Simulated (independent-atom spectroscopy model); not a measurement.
# CsHgF₃: ion backscattering

Material: CsHgF₃, density 6.794 g/cm³ (from a cell in the Crystallography Open Database). Simulated ion backscattering from a thin film (Rutherford cross sections with L'Ecuyer screening, mean atomic weights, no energy loss or resonances); ideal resolution, and atoms about as light as the ion give no peak.

Conditions: 2 MeV ⁴He ions, scattering angle 170°.

| energy (keV) | assignment | relative intensity | kinematic factor | cross section (b/sr) |
| --- | --- | --- | --- | --- |
| 856 | F | 3.5 | 0.4278 | 0.0974 |
| 1775 | Cs | 47.5 | 0.8873 | 3.93 |
| 1848 | Hg | 100.0 | 0.9238 | 8.27 |

Q: How do the shares of the listed intensity compare with the atomic fractions?

A: Hg: 66.2 % of the intensity, 20.0 % of the atoms; Cs: 31.5 % of the intensity, 20.0 % of the atoms; F: 2.3 % of the intensity, 60.0 % of the atoms. The Rutherford cross section grows roughly as Z².
